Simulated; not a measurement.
Li$_{2}$O: moving O off its site

Li$_{2}$O, Fm-3m, a = 4.619 Å (as given, not relaxed at this level: 0.4 GPa). The program: PBE, PAW, 420 eV, Γ-centred 8×8×8 mesh on 3 atoms, Gaussian smearing 0.05 eV; no spin polarisation.

```xyz
3
Lattice="0.0000 2.3095 2.3095 2.3095 0.0000 2.3095 2.3095 2.3095 0.0000" Properties=species:S:1:pos:R:3 pbc="T T T"
Li    1.1547    1.1547    1.1547
Li    3.4642    3.4642    3.4642
O     0.0000    0.0000    0.0000
```

Atom 3 (O) moves by x along the unit vector (0.000, 0.000, 1.000), with its periodic images; all else is held. y is the free energy of the cell over the start, F the force along the path summed over the moved atoms. Symmetry makes y even in x.

| x (Å) | y (meV) | F (eV/Å) |
| --- | --- | --- |
| -0.3000 | ? | ? |
| -0.1500 | 55.5 | 0.74 |
| 0.0000 | 0.0 | 0.00 |
| 0.0375 | 3.5 | -0.19 |
| 0.0750 | 13.9 | -0.37 |
| 0.1125 | 31.3 | -0.55 |
| 0.1875 | 86.5 | -0.91 |
| 0.2250 | 124.1 | -1.09 |
| 0.2625 | 168.1 | -1.26 |

Q: Fit y = c2 x² + c4 x⁴ to the energies of the other rows, give the force constant, and predict energy and force of the missing row.

A: Least squares on the rows shown. y = 2481.2 x² − 601.84 x⁴. The force constant is 2 c2 = 4.96 eV/Å² (for all images moving together, not for a lone atom). The force −dy/dx at the missing row is 1.42 eV/Å (computed 1.42). At x = -0.3000 the fit asked for gives 218.4 meV. The run gave 218.4 meV, the same to the digits shown.

Time and hardware: 9 of the runs behind this (PBE single point; inputs of 3 atoms) needed 0.75 to 2.4 s of wall time each (median 2.4 s), on one thread of Arm Neoverse N1 or Arm Neoverse V1. Launch command: `dft run input.yaml --threads 1 --pin off --max-ram 2560MiB --backend cpu --events-out ev --progress --plain --runs-dir out`. The hosts were shared with other jobs. The program was a development build.
